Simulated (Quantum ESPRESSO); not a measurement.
# SrO (Fm-3m) in Quantum ESPRESSO: a series of runs

One crystal, SrO, is run at these levels: vdW-DF2, revPBE+D3, r2SCAN; tasks: band structure, projected density of states, density of states.

All numbers are computed with Quantum ESPRESSO 7.5; they aren't measurements. Logs are shortened: lines on timing, memory, paths and dates and some standing lists are left out, and cuts for length are marked.

### Step 1. The crystal as given

It takes space group Fm-3m (No. 225, cubic). The conventional cell has a = 5.133 Å, b = 5.133 Å, c = 5.133 Å, α = 90.00°, β = 90.00°, γ = 90.00°. Sr (site symmetry m-3m) has 6 O at 2.57 Å as nearest neighbours. Around O (site symmetry m-3m) lie 6 Sr at 2.57 Å.

### Step 2. Band structure, vdW-DF2 (volume scaled by 1.25)

Contents of pw.in:

```
&CONTROL
  calculation = 'scf'
  prefix = 'pwscf'
  outdir = './tmp'
  pseudo_dir = './pseudo'
  tprnfor = .true.
  tstress = .true.
  disk_io = 'low'
/
&SYSTEM
  space_group = 225
  A = 5.52892574
  nat = 2
  ntyp = 2
  ecutwfc = 84
  nbnd = 14
  input_dft = 'vdw-df2'
  occupations = 'smearing'
  smearing = 'fd'
  degauss = 0.00367493
/
&ELECTRONS
  conv_thr = 4d-10
  electron_maxstep = 120
  mixing_beta = 0.5
/
ATOMIC_SPECIES
Sr    87.6200 Sr.upf
O     15.9990 O.upf
ATOMIC_POSITIONS crystal_sg
Sr     0.5000000000    0.0000000000    0.0000000000
O      0.0000000000    0.0000000000    0.0000000000
K_POINTS automatic
9 9 9 0 0 0
```

Contents of bands.in:

```
&CONTROL
  calculation = 'bands'
  prefix = 'pwscf'
  outdir = './tmp'
  pseudo_dir = './pseudo'
  disk_io = 'low'
  verbosity = 'high'
/
&SYSTEM
  space_group = 225
  A = 5.1326
  nat = 2
  ntyp = 2
  ecutwfc = 84
  nbnd = 14
  input_dft = 'vdw-df2'
  occupations = 'smearing'
  smearing = 'fd'
  degauss = 0.00367493
/
&ELECTRONS
  conv_thr = 1d-08
  electron_maxstep = 120
  mixing_beta = 0.5
  diago_full_acc = .true.
/
ATOMIC_SPECIES
Sr    87.6200 Sr.upf
O     15.9990 O.upf
ATOMIC_POSITIONS crystal_sg
Sr     0.5000000000    0.0000000000    0.0000000000
O      0.0000000000    0.0000000000    0.0000000000
K_POINTS crystal
60
 0.0000000000  0.0000000000  0.0000000000 1
 0.0625000000  0.0000000000  0.0625000000 1
 0.1250000000  0.0000000000  0.1250000000 1
 0.1875000000  0.0000000000  0.1875000000 1
 0.2500000000  0.0000000000  0.2500000000 1
 0.3125000000  0.0000000000  0.3125000000 1
 0.3750000000  0.0000000000  0.3750000000 1
 0.4375000000  0.0000000000  0.4375000000 1
 0.5000000000  0.0000000000  0.5000000000 1
 0.5000000000  0.0625000000  0.5625000000 1
 0.5000000000  0.1250000000  0.6250000000 1
 0.5000000000  0.1875000000  0.6875000000 1
 0.5000000000  0.2500000000  0.7500000000 1
 0.4375000000  0.3125000000  0.7500000000 1
 0.3750000000  0.3750000000  0.7500000000 1
 0.3375000000  0.3375000000  0.6750000000 1
 0.3000000000  0.3000000000  0.6000000000 1
 0.2625000000  0.2625000000  0.5250000000 1
 0.2250000000  0.2250000000  0.4500000000 1
 0.1875000000  0.1875000000  0.3750000000 1
 0.1500000000  0.1500000000  0.3000000000 1
 0.1125000000  0.1125000000  0.2250000000 1
 0.0750000000  0.0750000000  0.1500000000 1
 0.0375000000  0.0375000000  0.0750000000 1
 0.0000000000  0.0000000000  0.0000000000 1
 0.0625000000  0.0625000000  0.0625000000 1
 0.1250000000  0.1250000000  0.1250000000 1
 0.1875000000  0.1875000000  0.1875000000 1
 0.2500000000  0.2500000000  0.2500000000 1
 0.3125000000  0.3125000000  0.3125000000 1
 0.3750000000  0.3750000000  0.3750000000 1
 0.4375000000  0.4375000000  0.4375000000 1
 0.5000000000  0.5000000000  0.5000000000 1
 0.5250000000  0.4500000000  0.5250000000 1
 0.5500000000  0.4000000000  0.5500000000 1
 0.5750000000  0.3500000000  0.5750000000 1
 0.6000000000  0.3000000000  0.6000000000 1
 0.6250000000  0.2500000000  0.6250000000 1
 0.5833333333  0.2500000000  0.6666666667 1
 0.5416666667  0.2500000000  0.7083333333 1
 0.5000000000  0.2500000000  0.7500000000 1
 0.5000000000  0.2857142857  0.7142857143 1
 0.5000000000  0.3214285714  0.6785714286 1
 0.5000000000  0.3571428571  0.6428571429 1
 0.5000000000  0.3928571429  0.6071428571 1
 0.5000000000  0.4285714286  0.5714285714 1
 0.5000000000  0.4642857143  0.5357142857 1
 0.5000000000  0.5000000000  0.5000000000 1
 0.4821428571  0.4821428571  0.5357142857 1
 0.4642857143  0.4642857143  0.5714285714 1
 0.4464285714  0.4464285714  0.6071428571 1
 0.4285714286  0.4285714286  0.6428571429 1
 0.4107142857  0.4107142857  0.6785714286 1
 0.3928571429  0.3928571429  0.7142857143 1
 0.3750000000  0.3750000000  0.7500000000 1
 0.6250000000  0.2500000000  0.6250000000 1
 0.5937500000  0.1875000000  0.5937500000 1
 0.5625000000  0.1250000000  0.5625000000 1
 0.5312500000  0.0625000000  0.5312500000 1
 0.5000000000  0.0000000000  0.5000000000 1
```

Potentials or basis: PseudoDojo 0.5 SR PBE standard.

Command:

```bash
OMP_NUM_THREADS=1 pw.x -in pw.in > pw.out
OMP_NUM_THREADS=1 pw.x -in bands.in > bands.out
```

pw.out:

```text
This program is part of the open-source Quantum ESPRESSO suite
     for quantum simulation of materials; please cite
         "P. Giannozzi et al., J. Phys.:Condens. Matter 21 395502 (2009);
         "P. Giannozzi et al., J. Phys.:Condens. Matter 29 465901 (2017);
         "P. Giannozzi et al., J. Chem. Phys. 152 154105 (2020);
     in publications or presentations arising from this work. More details at

     IMPORTANT: XC functional enforced from input :
     Exchange-correlation= VDW-DF2
                           (   1   4  13   0   2   0   0)
     Any further DFT definition will be discarded
     Please, verify this is what you really want

     G-vector sticks info
     --------------------
     sticks:   dense  smooth     PW     G-vecs:    dense   smooth      PW
     Sum        1261    1261    367                29627    29627    4693

     Using Slab Decomposition

     bravais-lattice index     =            2
     lattice parameter (alat)  =      10.4482  a.u.
     unit-cell volume          =     285.1405 (a.u.)^3
     number of atoms/cell      =            2
     number of atomic types    =            2
     number of electrons       =        16.00
     number of Kohn-Sham states=           14
     kinetic-energy cutoff     =      84.0000  Ry
     charge density cutoff     =     336.0000  Ry
     scf convergence threshold =      4.0E-10
     mixing beta               =       0.5000
     number of iterations used =            8  plain     mixing
     Exchange-correlation= VDW-DF2
                           (   1   4  13   0   2   0   0)

     celldm(1)=  10.448155  celldm(2)=   0.000000  celldm(3)=   0.000000
     celldm(4)=   0.000000  celldm(5)=   0.000000  celldm(6)=   0.000000

     crystal axes: (cart. coord. in units of alat)
               a(1) = (  -0.500000   0.000000   0.500000 )
               a(2) = (   0.000000   0.500000   0.500000 )
               a(3) = (  -0.500000   0.500000   0.000000 )

     reciprocal axes: (cart. coord. in units 2 pi/alat)
               b(1) = ( -1.000000 -1.000000  1.000000 )
               b(2) = (  1.000000  1.000000  1.000000 )
               b(3) = ( -1.000000  1.000000 -1.000000 )

     PseudoPot. # 1 for Sr read from file:
     Sr.upf
     Pseudo is Norm-conserving + core correction, Zval = 10.0
     Generated using ONCVPSP code by D. R. Hamann
     Using radial grid of 1834 points,  6 beta functions with:
                l(1) =   0
                l(2) =   0
                l(3) =   1
                l(4) =   1
                l(5) =   2
                l(6) =   2

     PseudoPot. # 2 for O  read from file:
     O.upf
     Pseudo is Norm-conserving + core correction, Zval =  6.0
     Generated using ONCVPSP code by D. R. Hamann
     Using radial grid of  936 points,  5 beta functions with:
                l(1) =   0
                l(2) =   0
                l(3) =   1
                l(4) =   1
                l(5) =   2

     atomic species   valence    mass     pseudopotential
     Sr               10.00    87.62000     Sr( 1.00)
     O                 6.00    15.99900     O ( 1.00)

     48 Sym. Ops., with inversion, found

   Cartesian axes

     site n.     atom                  positions (alat units)
         1        Sr     tau(   1) = (  -0.5000000   0.5000000   0.5000000  )
         2        O      tau(   2) = (   0.0000000   0.0000000   0.0000000  )

     number of k points=    35  Fermi-Dirac smearing, width (Ry)=  0.0037
                       cart. coord. in units 2pi/alat
        k(    1) = (   0.0000000   0.0000000   0.0000000), wk =   0.0027435
        k(    2) = (  -0.1111111   0.1111111  -0.1111111), wk =   0.0219479
        k(    3) = (  -0.2222222   0.2222222  -0.2222222), wk =   0.0219479
        k(    4) = (  -0.3333333   0.3333333  -0.3333333), wk =   0.0219479
        k(    5) = (  -0.4444444   0.4444444  -0.4444444), wk =   0.0219479
        k(    6) = (   0.0000000   0.2222222   0.0000000), wk =   0.0164609
[... 27 lines left out ...]
        k(   34) = (   0.6666667  -0.0000000   0.8888889), wk =   0.0658436
        k(   35) = (   0.5555556  -0.1111111   1.0000000), wk =   0.0658436

     Dense  grid:    29627 G-vectors     FFT dimensions: (  45,  45,  45)

     Initial potential from superposition of free atoms

     starting charge      15.9917, renormalised to      16.0000

     %%%%%%%%%%%%%%%%%%%%%%%%%%%%%%%%%%%%%%%%%%%%%%%%%%%%%%%%%%%%%%%%%%%%%%%%
     %                                                                      %
     % You are using vdW-DF, which was implemented by the Thonhauser group. %
     % Please cite the following two papers that made this development      %
     % possible and the two reviews that describe the various versions:     %
     %                                                                      %
     %   T. Thonhauser et al., PRL 115, 136402 (2015).                      %
     %   T. Thonhauser et al., PRB 76, 125112 (2007).                       %
     %   K. Berland et al., Rep. Prog. Phys. 78, 066501 (2015).             %
     %   D.C. Langreth et al., J. Phys.: Condens. Matter 21, 084203 (2009). %
     %                                                                      %
     % If you are calculating stress with vdW-DF, please also cite:         %
     %                                                                      %
     %   R. Sabatini et al., J. Phys.: Condens. Matter 24, 424209 (2012).   %
     %                                                                      %
     %%%%%%%%%%%%%%%%%%%%%%%%%%%%%%%%%%%%%%%%%%%%%%%%%%%%%%%%%%%%%%%%%%%%%%%%

     %%%%%%%%%%%%%%%%%%%%%%%%%%%%%%%%%%%%%%%%%%%%%%%%%%%%%%%%%%%%%%%%%%%%%%%%
     %                                                                      %
     %  vdW-DF NEWS:                                                        %
     %                                                                      %
     %  * vdW-DF3 is now available. DOI: 10.1021/acs.jctc.0c00471           %
     %    use with input_dft = 'vdW-DF3-opt1' or 'vdW-DF3-opt2'             %
     %                                                                      %
     %  * Unscreened and range-separated hybrid vdW-DF-cx functionals       %
     %    DOI: 10.1063/1.4986522 and 10.1088/1361-648X/ac2ad2               %
     %    use with input_dft = 'vdW-DF-cx0'    and 'vdW-DF-ahcx'            %
     %  * Unscreened and range-separated hybrid vdW-DF2-b86r functionals    %
     %    DOI: 10.1063/1.4986522 and DOI: 10.1103/PhysRevX.12.041003        %
     %    use with input_dft = 'vdW-DF2-br0' and 'vdW-DF2-ahbr'             %
     %                                                                      %
     %%%%%%%%%%%%%%%%%%%%%%%%%%%%%%%%%%%%%%%%%%%%%%%%%%%%%%%%%%%%%%%%%%%%%%%%

     Starting wfcs are    9 randomized atomic wfcs +    5 random wfcs

     Self-consistent Calculation

     iteration #  1     ecut=    84.00 Ry     beta= 0.50
     Davidson diagonalization with overlap
     ethr =  1.00E-02,  avg # of iterations =  7.1

     total energy              =    -102.29952939 Ry
     estimated scf accuracy    <       0.77713192 Ry

     iteration #  2     ecut=    84.00 Ry     beta= 0.50
     Davidson diagonalization with overlap
     ethr =  4.86E-03,  avg # of iterations =  2.0
[... 57 lines left out ...]
     total energy              =    -102.60424256 Ry
     estimated scf accuracy    <          4.4E-09 Ry

     iteration # 11     ecut=    84.00 Ry     beta= 0.50
     Davidson diagonalization with overlap
     ethr =  2.78E-11,  avg # of iterations =  2.1

     End of self-consistent calculation

          k = 0.0000 0.0000 0.0000 (  3719 PWs)   bands (ev):

   -27.5181  -9.2596  -9.2596  -9.2596  -9.0064   5.7842   5.7842   5.7842
     8.5468  11.4309  11.4309  11.4309  13.2259  13.2259

          k =-0.1111 0.1111-0.1111 (  3728 PWs)   bands (ev):

   -27.5123  -9.5839  -9.2653  -9.2653  -8.6991   5.4652   5.6814   5.6814
     9.0478  11.3394  11.6156  11.6156  13.4452  13.4452
[... 108 lines left out ...]
   -27.4551  -9.7637  -9.4312  -9.4312  -8.8670   5.0964   5.6112   5.6112
     9.2127  11.9820  14.5196  14.5391  14.9315  14.9315

          k = 0.8889 0.0000 0.8889 (  3714 PWs)   bands (ev):

   -27.4531  -9.7019  -9.6066  -9.4267  -8.7684   5.1626   5.4460   5.5439
     9.4177  12.3158  13.7529  14.7007  14.9279  15.9831

          k =-0.2222 0.4444 0.0000 (  3703 PWs)   bands (ev):

   -27.4864 -10.0250  -9.3594  -9.3000  -8.3147   4.6617   5.3568   5.5605
    10.6042  10.6160  12.6673  12.9452  14.1114  14.6155

          k =-0.3333 0.5556-0.1111 (  3702 PWs)   bands (ev):

   -27.4724 -10.1746  -9.4044  -9.3224  -8.2102   4.5000   5.1576   5.3823
    10.8190  11.4887  13.1747  13.2909  14.8634  15.3103

          k = 0.5556-0.3333 0.7778 (  3704 PWs)   bands (ev):

   -27.4632 -10.2645  -9.4210  -9.3479  -8.1521   4.4183   5.0903   5.1861
    11.2932  11.8866  13.4431  13.6905  15.4117  16.1979

          k =-0.2222 0.6667 0.0000 (  3706 PWs)   bands (ev):

   -27.4671 -10.0258  -9.4232  -9.3853  -8.4117   4.7264   5.3391   5.5014
    10.0287  11.5486  13.4851  13.9433  14.5633  15.3003

          k = 0.6667-0.2222 0.8889 (  3702 PWs)   bands (ev):

   -27.4587 -10.0499  -9.4900  -9.4221  -8.3690   4.7927   5.1796   5.3550
    10.4377  12.0919  13.1568  14.3174  15.0961  16.2358

          k = 0.5556-0.1111 0.7778 (  3713 PWs)   bands (ev):
[... 16 lines left out ...]
   -27.4533  -9.8565  -9.6417  -9.4610  -8.4768   5.0386   5.1923   5.3568
    10.2930  12.4093  12.8355  14.8461  15.1061  16.1004

          k = 0.5556-0.1111 1.0000 (  3705 PWs)   bands (ev):

   -27.4539  -9.9284  -9.5483  -9.5354  -8.3943   4.9056   5.2108   5.2994
    10.9029  11.6485  12.9597  14.8830  15.2568  16.0399

     the Fermi energy is     7.1133 ev

!    total energy              =    -102.60424256 Ry
     estimated scf accuracy    <          3.3E-10 Ry
     smearing contrib. (-TS)   =      -0.00000000 Ry
     internal energy E=F+TS    =    -102.60424256 Ry

     The total energy is F=E-TS. E is the sum of the following terms:
     one-electron contribution =     -23.62564038 Ry
     hartree contribution      =      19.18999398 Ry
     xc contribution           =     -25.97315510 Ry
     ewald contribution        =     -72.19544106 Ry

     convergence has been achieved in  11 iterations

     Forces acting on atoms (cartesian axes, Ry/au):

     atom    1 type  1   force =     0.00000000    0.00000000   -0.00000000
     atom    2 type  2   force =    -0.00000000   -0.00000000    0.00000000

     Total force =     0.000000     Total SCF correction =     0.000000

     Computing stress (Cartesian axis) and pressure

          total   stress  (Ry/bohr**3)                   (kbar)     P=      -87.93
  -0.00059775   0.00000000   0.00000000          -87.93        0.00        0.00
   0.00000000  -0.00059775  -0.00000000            0.00      -87.93       -0.00
   0.00000000  -0.00000000  -0.00059775            0.00       -0.00      -87.93

=------------------------------------------------------------------------------=
   JOB DONE.
=------------------------------------------------------------------------------=
```

Wall time 3.2 min (1 thread of Intel Xeon at 2.60GHz (Ice Lake), shared host); peak memory 0.14 GiB.

Results:

```
Free energy             : -1396.0018 eV
Pressure                : -8.8 GPa
Band gap on the k mesh  : 2.76 eV, direct
Band gap along the path : 2.76 eV, direct
```

Levels at the corners of the path, in eV from the valence-band top:
| point | band 4 | band 5 | band 6 | band 7 | band 8 | band 9 | band 10 | band 11 | band 12 | band 13 |
| --- | --- | --- | --- | --- | --- | --- | --- | --- | --- | --- |
| Γ | -15.04 | -14.79 | 0.00 | 0.00 | 0.00 | 2.76 | 5.65 | 5.65 | 5.65 | 7.44 |
| X | -15.22 | -14.72 | -0.63 | -0.17 | -0.17 | 3.38 | 6.31 | 8.79 | 8.79 | 9.28 |
| W | -15.36 | -14.19 | -0.84 | -0.52 | -0.52 | 5.46 | 5.46 | 7.14 | 9.29 | 9.51 |
| K | -15.18 | -14.23 | -0.81 | -0.60 | -0.46 | 4.50 | 6.87 | 7.16 | 8.63 | 9.30 |
| Γ | -15.04 | -14.79 | 0.00 | 0.00 | 0.00 | 2.76 | 5.65 | 5.65 | 5.65 | 7.44 |
| L | -15.09 | -13.75 | -1.74 | -0.76 | -0.76 | 5.69 | 7.05 | 7.57 | 7.57 | 9.93 |
| U | -15.18 | -14.23 | -0.81 | -0.60 | -0.46 | 4.50 | 6.87 | 7.16 | 8.63 | 9.30 |
| W | -15.36 | -14.19 | -0.84 | -0.52 | -0.52 | 5.46 | 5.46 | 7.14 | 9.29 | 9.51 |
| L | -15.09 | -13.75 | -1.74 | -0.76 | -0.76 | 5.69 | 7.05 | 7.57 | 7.57 | 9.93 |
| K | -15.18 | -14.23 | -0.81 | -0.60 | -0.46 | 4.50 | 6.87 | 7.16 | 8.63 | 9.30 |
| U | -15.18 | -14.23 | -0.81 | -0.60 | -0.46 | 4.50 | 6.87 | 7.16 | 8.63 | 9.30 |
| X | -15.22 | -14.72 | -0.63 | -0.17 | -0.17 | 3.38 | 6.31 | 8.79 | 8.79 | 9.28 |

Caveat: the potentials were made for another functional, which shifts forces and pressure.

[end of part 1 of 2]
